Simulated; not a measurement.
# InP: a shear that moves c along a, part 3 of 3

A series on InP: a shear that moves c along a, +0 to +12 %; the cell is held and the atoms relax. Wanted: energy, stress and any gap along the series.

DFT PBE, scalar-relativistic, plane waves, PAW. The steps go on from the part before.

### Step 15. Strain +8.0 %

Contents of input.yaml:

```yaml
crystal:
  lattice:
    - [2.9798940186, 2.9798940186, 0.0]
    - [-2.9798940186, 2.9798940186, 0.0]
    - [0.3371365228, 0.3371365228, 5.9597880372]
  atoms:
    - { symbol: In, position: [-0.0067191668, 0.0, 0.0004127789] }
    - { symbol: In, position: [0.4932808332, 0.5, 0.5004127789] }
    - { symbol: P, position: [0.5067191668, 0.0, 0.7495872211] }
    - { symbol: P, position: [0.0067191668, 0.5, 0.2495872211] }
basis:
  ecutwfc: 420
kpoints:
  mp_grid: { grid: [8, 8, 6] }
hamiltonian:
  xc: pbe
scf:
  occupations: { method: gaussian, width: 0.02 }
output:
  forces: true
  stress: true
  eigenvalues: true
relax:
  adjacent_minimum: "off"
  f_tol: 0.008
  max_steps: 40
```

Command:

```console
dft run input.yaml --threads 1 --pin off --max-ram 2560MiB --backend cpu --events-out ev --progress --plain --runs-dir out
```

What it wrote, cut to the lines that bear on the results:

```text
Warning: output.stress: scf.convergence.dr2_threshold = 6.4e-8 eV (the default of a walk held to its f_tol) is looser than the 4e-10 eV advised for a printed stress (1e-10 eV for each atom of the cell: 4). What an SCF threshold leaves in a stress goes as its square root, and in the free [...]
Warning: RAYON_NUM_THREADS=1 ignored (pool sized by the plan → 1); use --threads N
[...]
Pseudopotentials: kind: paw
Pseudopotential: In, paw, valence charge 13, recommended cutoff 420 eV (normal), In.paw
Pseudopotential: P, paw, valence charge 5, recommended cutoff 420 eV (normal), P.paw
[...]
       -0.227207      -0.134933      -2.301952
       -2.301952      -2.301952       0.218241
  P = ⅓ Tr σ = -0.0172 GPa (-0.172 kbar)
--- Band table (eV; the first three rows and the last of 130) ---
[... band rows left out ...]
[...]
--- Relaxed structure (3 steps of the walk, 3 accepted, 0 SCFs on fresh bases) ---
  F+E_penalty+E_count = -12707.92918693 eV   max|allowed force component| = 3.943e-5 eV/Å
  atoms:
    - { symbol: In, position: [-0.008970495803686227, 0.0, 0.0007365215110700697] }
    - { symbol: In, position: [0.49102950419631386, 0.5, 0.5007365215110701] }
    - { symbol: P, position: [0.5089704958036861, 0.0, 0.7492634784889298] }
    - { symbol: P, position: [0.008970495803686213, 0.5, 0.2492634784889299] }
```

Wall time 33 s (1 thread of Intel Xeon 6975P-C (Granite Rapids), shared host); peak memory 0.56 GiB.

Step by step:

| step | E - E(step 1) (eV/cell) | largest force component (eV/Å) |
| --- | --- | --- |
| 1 | 0.0000 | 0.0965 |
| 2 | -0.0027 | 0.0097 |
| 3 | -0.0027 | 0.0000 |

Step 1 is the start.

### Step 16. Variant: mixing.algorithm anderson, mixing.beta 0.1, mixing.ndim 2

Contents of input.yaml:

```yaml
crystal:
  lattice:
    - [2.9798940186, 2.9798940186, 0.0]
    - [-2.9798940186, 2.9798940186, 0.0]
    - [0.3371365228, 0.3371365228, 5.9597880372]
  atoms:
    - { symbol: In, position: [-0.0089704958, 0.0, 0.0007365215] }
    - { symbol: In, position: [0.4910295042, 0.5, 0.5007365215] }
    - { symbol: P, position: [0.5089704958, 0.0, 0.7492634785] }
    - { symbol: P, position: [0.0089704958, 0.5, 0.2492634785] }
basis:
  ecutwfc: 420
kpoints:
  mp_grid: { grid: [8, 8, 6] }
hamiltonian:
  xc: pbe
scf:
  occupations: { method: gaussian, width: 0.02 }
  mixing: { algorithm: anderson, beta: 0.1, ndim: 2 }
output:
  forces: true
  eigenvalues: true
  stress: true
```

Command:

```console
dft run input.yaml --threads 1 --pin off --max-ram 2560MiB --backend cpu --events-out ev --progress --plain --runs-dir out
```

What it wrote, cut to the lines that bear on the results:

```text
Warning: RAYON_NUM_THREADS=1 ignored (pool sized by the plan → 1); use --threads N
[...]
[... 4 set-up lines as earlier in the session ...]
[...]
Crystal: 4 atoms, lattice volume = 105.843 Å³
[...]
  atom   1  In    -0.00005464    -0.00005464    -0.00002050
  atom   2  In    -0.00005464    -0.00005464    -0.00002050
  atom   3  P      0.00004116     0.00004116     0.00002135
  atom   4  P      0.00004116     0.00004116     0.00002135
[...]
--- Stress (GPa, compression-positive) ---
       -0.134836      -0.227209      -2.301941
       -0.227209      -0.134836      -2.301941
       -2.301941      -2.301941       0.218312
  P = ⅓ Tr σ = -0.0171 GPa (-0.171 kbar)
--- Band table (eV; the first three rows and the last of 130) ---
[... band rows left out ...]
[...]
```

Wall time 25 s (1 thread of Intel Xeon 6975P-C (Granite Rapids), shared host); peak memory 0.52 GiB.

```
    run     ending  energy change  pressure (GPa)  gap (eV)  force (eV/Å)  cycles  time
step 15  converged              0             0.0      0.22          0.00       -  33 s
variant  converged   0.0 meV/atom             0.0      0.22          0.00      27  25 s
```

Same state: the changed mixing leaves the energy within 0.5 meV/atom.

### Step 17. The gap over the whole zone at +8.0 %

Contents of input.yaml:

```yaml
crystal:
  lattice:
    - [2.9798940186, 2.9798940186, 0.0]
    - [-2.9798940186, 2.9798940186, 0.0]
    - [0.3371365228, 0.3371365228, 5.9597880372]
  atoms:
    - { symbol: In, position: [-0.0089704958, 0.0, 0.0007365215] }
    - { symbol: In, position: [0.4910295042, 0.5, 0.5007365215] }
    - { symbol: P, position: [0.5089704958, 0.0, 0.7492634785] }
    - { symbol: P, position: [0.0089704958, 0.5, 0.2492634785] }
basis:
  ecutwfc: 420
kpoints:
  mp_grid: { grid: [8, 8, 6] }
  band_path: { path: [VBM, CBM], npoints: 2 }
hamiltonian:
  xc: pbe
scf:
  occupations: { method: gaussian, width: 0.02 }
output:
  forces: true
  stress: true
  eigenvalues: true
checkpoint:
  read: start.run
  write: ck
  compress: false
  write_wavefunctions: false
  write_every: 100000
```

Command:

```console
dft run input.yaml --threads 1 --pin off --max-ram 2560MiB --backend cpu --events-out ev --progress --plain --runs-dir out
```

What it wrote, cut to the lines that bear on the results:

```text
[...]
SCF converged after 3 iterations
Free energy (F): -12707.929187 eV
[...]
E sigma→0 (E₀):  -12707.929187 eV
Fermi energy:    6.663271 eV
[...]
--- Forces (eV/Å), atoms counted from 1 ---
  atom   1  In    -0.00004812    -0.00004812    -0.00001893
  atom   2  In    -0.00004812    -0.00004812    -0.00001893
  atom   3  P      0.00004386     0.00004386     0.00001969
  atom   4  P      0.00004386     0.00004386     0.00001969
[...]
--- Stress (GPa, compression-positive) ---
       -0.134929      -0.227214      -2.301934
       -0.227214      -0.134929      -2.301934
       -2.301934      -2.301934       0.218231
  P = ⅓ Tr σ = -0.0172 GPa (-0.172 kbar)
--- Band table (eV; the first three rows and the last of 130) ---
[... band rows left out ...]
[...]
```

Run time: 32 s. Hardware: 1 thread of Intel Xeon 6975P-C (Granite Rapids), shared host; peak memory 0.53 GiB.

Valence top (-0.026, -0.012, -0.035), conduction bottom (0.000, 0.000, 0.000) in fractional k; the gap is 0.193 eV.

### Step 18. Strain +12.0 %

Changes to input.yaml since step 17:

```diff
@@ -4,3 +4,3 @@
     - [-2.9798940186, 2.9798940186, 0.0]
-    - [0.3371365228, 0.3371365228, 5.9597880372]
+    - [0.5057047843, 0.5057047843, 5.9597880372]
   atoms:
@@ -14,3 +14,2 @@
   mp_grid: { grid: [8, 8, 6] }
-  band_path: { path: [VBM, CBM], npoints: 2 }
 hamiltonian:
@@ -23,7 +22,5 @@
   eigenvalues: true
-checkpoint:
-  read: start.run
-  write: ck
-  compress: false
-  write_wavefunctions: false
-  write_every: 100000
+relax:
+  adjacent_minimum: "off"
+  f_tol: 0.008
+  max_steps: 40
```

Command:

```console
dft run input.yaml --threads 1 --pin off --max-ram 2560MiB --backend cpu --events-out ev --progress --plain --runs-dir out
```

What it wrote, cut to the lines that bear on the results:

```text
Warning: output.stress: scf.convergence.dr2_threshold = 6.4e-8 eV (the default of a walk held to its f_tol) is looser than the 4e-10 eV advised for a printed stress (1e-10 eV for each atom of the cell: 4). What an SCF threshold leaves in a stress goes as its square root, and in the free [...]
Warning: RAYON_NUM_THREADS=1 ignored (pool sized by the plan → 1); use --threads N
[...]
[... 3 set-up lines as earlier in the session ...]
[...]
       -0.490072      -0.279445      -3.381593
       -3.381593      -3.381593       0.518988
  P = ⅓ Tr σ = -0.0133 GPa (-0.133 kbar)
--- Band table (eV; the first three rows and the last of 130) ---
[... band rows left out ...]
[...]
--- Relaxed structure (3 steps of the walk, 3 accepted, 0 SCFs on fresh bases) ---
  F+E_penalty+E_count = -12707.82282574 eV   max|allowed force component| = 1.448e-4 eV/Å
  atoms:
    - { symbol: In, position: [-0.013487386500401495, 0.0, 0.0016610829560970224] }
    - { symbol: In, position: [0.4865126134995984, 0.4999999999999999, 0.5016610829560971] }
    - { symbol: P, position: [0.5134873865004015, 0.0, 0.748338917043903] }
    - { symbol: P, position: [0.013487386500401446, 0.5, 0.24833891704390296] }
```

Wall time 33 s (1 thread of Intel Xeon 6975P-C (Granite Rapids), shared host); peak memory 0.57 GiB.

Relaxation path:

| step | energy from step 1 (eV/cell) | largest force component (eV/Å) |
| --- | --- | --- |
| 1 | 0.0000 | 0.1942 |
| 2 | -0.0112 | 0.0132 |
| 3 | -0.0112 | 0.0001 |

Step 1 is the start.

### Step 19. The same system, input altered

Contents of input.yaml:

```yaml
crystal:
  lattice:
    - [2.9798940186, 2.9798940186, 0.0]
    - [-2.9798940186, 2.9798940186, 0.0]
    - [0.5057047843, 0.5057047843, 5.9597880372]
  atoms:
    - { symbol: In, position: [-0.0134873865, 0.0, 0.001661083] }
    - { symbol: In, position: [0.4865126135, 0.5, 0.501661083] }
    - { symbol: P, position: [0.5134873865, 0.0, 0.748338917] }
    - { symbol: P, position: [0.0134873865, 0.5, 0.248338917] }
kpoints:
  mp_grid: { grid: [8, 8, 6] }
hamiltonian:
  xc: pbe
  pseudopotentials: { kind: nc }
scf:
  occupations: { method: gaussian, width: 0.02 }
  convergence: { dr2_threshold: 0.0001 }
output:
  forces: true
  eigenvalues: true
  stress: true
```

Command:

```console
dft run input.yaml --threads 1 --pin off --max-ram 2560MiB --backend cpu --events-out ev --progress --plain --runs-dir out
```

What it wrote, cut to the lines that bear on the results:

```text
Warning: scf.convergence.dr2_threshold = 1e-4 eV is looser than this run's default, which is 1e-7 eV or tighter. The error in the forces grows as the threshold's square root, so leave the key out unless less accurate forces are enough
Warning: output.stress: scf.convergence.dr2_threshold = 1e-4 eV is looser than the 4e-10 eV advised for a printed stress (1e-10 eV for each atom of the cell: 4). What an SCF threshold leaves in a stress goes as its square root, and in the free energy as the threshold itself, and one [...]
Warning: RAYON_NUM_THREADS=1 ignored (pool sized by the plan → 1); use --threads N
[...]
Pseudopotentials: kind: nc
[...]
SCF converged after 6 iterations
Free energy (F): -3992.941832 eV
[...]
E sigma→0 (E₀):  -3992.941832 eV
Fermi energy:    6.802489 eV
[...]
--- Forces (eV/Å), atoms counted from 1 ---
  atom   1  In    -0.00086750    -0.00086750     0.00021759
  atom   2  In    -0.00086750    -0.00086750     0.00021759
  atom   3  P      0.00119949     0.00119949    -0.00027605
  atom   4  P      0.00119949     0.00119949    -0.00027605
[...]
--- Stress (GPa, compression-positive) ---
       -0.218096      -0.487676      -3.359861
       -0.487676      -0.218096      -3.359861
       -3.359861      -3.359861       0.579105
  P = ⅓ Tr σ = 0.0476 GPa (0.476 kbar)
--- Band table (eV; the first three rows and the last of 130) ---
[... band rows left out ...]
[...]
```

It took 37 s on 1 thread of Intel Xeon 6975P-C (Granite Rapids), shared host; peak memory 0.82 GiB.

### Step 20. Checking the result

The run converged and reported no error, with warnings (force scf threshold loose, stress scf threshold loose). Its log warns: «scf.convergence.dr2_threshold = 1e-4 eV is looser than this run's default, which is 1e-7 eV or tighter. The error in the forces grows as the threshold's square root ...»

In the input, scf.convergence.dr2_threshold is 0.0001. The tolerance lets an unconverged density pass as converged.

To undo it: delete scf.convergence.dr2_threshold (the default then holds).

```
    run     ending   energy change  pressure (GPa)  gap (eV)  force (eV/Å)  cycles  time
step 18  converged               -             0.0      0.28          0.00       -  33 s
altered  converged  not comparable             0.0      0.28          0.00       6  37 s
```

A change of potentials puts the total energy on another scale; pressure, gap, moments and forces, where computed, barely move.

### Step 21. Band edges over the zone at +12.0 %

Contents of input.yaml:

```yaml
crystal:
  lattice:
    - [2.9798940186, 2.9798940186, 0.0]
    - [-2.9798940186, 2.9798940186, 0.0]
    - [0.5057047843, 0.5057047843, 5.9597880372]
  atoms:
    - { symbol: In, position: [-0.0134873865, 0.0, 0.001661083] }
    - { symbol: In, position: [0.4865126135, 0.5, 0.501661083] }
    - { symbol: P, position: [0.5134873865, 0.0, 0.748338917] }
    - { symbol: P, position: [0.0134873865, 0.5, 0.248338917] }
basis:
  ecutwfc: 420
kpoints:
  mp_grid: { grid: [8, 8, 6] }
  band_path: { path: [VBM, CBM], npoints: 2 }
hamiltonian:
  xc: pbe
scf:
  occupations: { method: gaussian, width: 0.02 }
output:
  forces: true
  stress: true
  eigenvalues: true
checkpoint:
  read: start.run
  write: ck
  compress: false
  write_wavefunctions: false
  write_every: 100000
```

Command:

```console
dft run input.yaml --threads 1 --pin off --max-ram 2560MiB --backend cpu --events-out ev --progress --plain --runs-dir out
```

What it wrote, cut to the lines that bear on the results:

```text
[...]
SCF converged after 3 iterations
Free energy (F): -12707.822826 eV
[...]
E sigma→0 (E₀):  -12707.822826 eV
Fermi energy:    6.660719 eV
[...]
--- Forces (eV/Å), atoms counted from 1 ---
  atom   1  In    -0.00014502    -0.00014502    -0.00005473
  atom   2  In    -0.00014502    -0.00014502    -0.00005473
  atom   3  P      0.00014465     0.00014465     0.00005516
  atom   4  P      0.00014465     0.00014465     0.00005516
[...]
--- Stress (GPa, compression-positive) ---
       -0.279442      -0.490073      -3.381598
       -0.490073      -0.279442      -3.381598
       -3.381598      -3.381598       0.518994
  P = ⅓ Tr σ = -0.0133 GPa (-0.133 kbar)
--- Band table (eV; the first three rows and the last of 130) ---
[... band rows left out ...]
[...]
```

Run time: 35 s. Hardware: 1 thread of Intel Xeon 6975P-C (Granite Rapids), shared host; peak memory 0.53 GiB.

bands.tsv puts the valence top at k = (-0.047, -0.003, -0.057) and the conduction bottom at (0.000, 0.000, 0.000) (fractions of the reciprocal vectors), 0.142 eV apart.

### Step 22. The series

```
strain (%)  ΔE (meV/atom)  a (Å)  b (Å)  c (Å)    σxx    σyy    σzz    σyz    σxz    σxy  gap (eV)
      +0.0            0.0  4.214  4.214  5.960  -0.01  -0.01  -0.02   0.00   0.00   0.00      0.44
      +2.0            1.4  4.214  4.214  5.961  -0.02  -0.02  -0.01  -0.59  -0.59  -0.01      0.38
      +4.0            5.5  4.214  4.214  5.965  -0.04  -0.04   0.04  -1.17  -1.17  -0.06      0.32
      +6.0           12.3  4.214  4.214  5.971  -0.08  -0.08   0.11  -1.74  -1.74  -0.13      0.25
      +8.0           21.7  4.214  4.214  5.979  -0.13  -0.13   0.22  -2.30  -2.30  -0.23      0.19
     +12.0           48.3  4.214  4.214  6.003  -0.28  -0.28   0.52  -3.38  -3.38  -0.49      0.14
```

ΔE is over the unstrained cell. Stress in GPa, positive in compression, on the Cartesian axes of the input. Gaps are Kohn-Sham gaps over the whole zone.

### Step 23. Outcome

The summary covers parts 1 to 3. Changes of volume or cell count from the first structure of part 1.

```
                                                                                            quantity                                                                                            value
                                                                         relaxed cell (conventional)                        a = 5.960 Å, b = 5.960 Å, c = 5.960 Å, α = 90.00°, β = 90.00°, γ = 90.00°
                                                                                space group (0.01 Å)                                                                                  F-43m (No. 216)
                                                                                              volume                                                                                    26.46 Å³/atom
                             formation energy (elements from runs with the same settings, not shown)                                                                                    -0.24 eV/atom
                                                                                 largest energy cost                                                                         48.3 meV/atom at +12.0 %
                                                          (1/V) d²E/dε², parabola through all points                                                                                           40 GPa
step 5, run with occupations.method cold, occupations.width 0.005, ecutwfc left out (against step 4)                                                                                     0.0 meV/atom
                                               step 8, run with preconditioner ldos (against step 7)                                                                                     0.0 meV/atom
             step 11, run with mp_grid.grid [4, 4, 3], xc revpbe, ecutwfc left out (against step 10)  converged; the pressure goes from 0.0 to 1.2 GPa; the gap on the mesh goes from 0.32 to 0.41 eV
       step 16, run with mixing.algorithm anderson, mixing.beta 0.1, mixing.ndim 2 (against step 15)                                                                                     0.0 meV/atom
step 19, run with pseudopotentials.kind nc, dr2_threshold 0.0001, ecutwfc left out (against step 18)                                                                          converged, 6 SCF cycles
```

What this shows: The relaxed volume is 2.9 % larger than at the start. Measured lattice constant a of InP: 5.86875 Å (291.15 K; a printed reference work, data compilation). This calculation gives 5.960 Å (+1.6 %). That is the cell relaxed with PBE, without thermal expansion or zero-point motion. A parabola through all points has a curvature of 40 GPa, a rough value of the shear constant of this plane and direction.
